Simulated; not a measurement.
## ZrTi: symmetry broken, then relaxed

All numbers below come from an electronic-structure code, DFT PBE, scalar-relativistic, plane waves, PAW. The runs took a 420 eV cutoff, a Γ-centred 12×12×8 mesh and Gaussian smearing (0.15 eV). No spin polarisation. Energies are free energies at this smearing, counted from the undisturbed cell; pressure is positive in compression.

The undisturbed cell (relaxed at this level; it needn't be the usual structure):

```
Zr Ti
1.0
     3.10440    0.00000    0.00000
     0.00000    3.10440    0.00000
     0.00000    0.00000    4.21467
Zr Ti
1 1
Cartesian
  1.5522 1.5522 2.1073
  0.0000 0.0000 0.0000
```

The atoms are displaced (Å, in the unstrained cell):

```tsv
atom	ux	uy	uz
Zr1	0.142	0.022	-0.173
Ti2	-0.142	-0.022	0.173
```

Cell and atoms are then relaxed.

Does the relaxation return to the undisturbed structure?

Yes (up to a choice of domain or origin): same space group and volume, and an energy 0.0 meV/atom from it. The disturbance itself cost 241.8 meV/atom. The final space group reads P4/mmm (tolerance 0.05 Å) and the volume changes by -0.02 %.

Final structure:

```
Zr Ti
1.0
     3.10189   -0.00091    0.00003
    -0.00091    3.10187   -0.00002
     0.00003   -0.00003    4.22049
Zr Ti
1 1
Cartesian
  1.5505 1.5505 2.1103
  3.1019 -0.0009 4.2205
```

The relaxation, step by step (energy from the first step; small jumps at an unchanged geometry come where the plane waves are selected anew for the new cell):

```tsv
step	ΔE (meV/atom)	largest force component (eV/Å)	pressure (GPa)
1	0.0	2.022	5.16
2	-236.0	0.215	0.56
3	-240.6	0.088	0.41
4	-241.8	0.017	-0.11
5	-241.8	0.000	0.01
6	-241.8	0.000	0.01
```

Cost: 3 runs of about 2.2 core-minutes in all, on Intel Xeon 6975P-C (Granite Rapids) (shared hosts).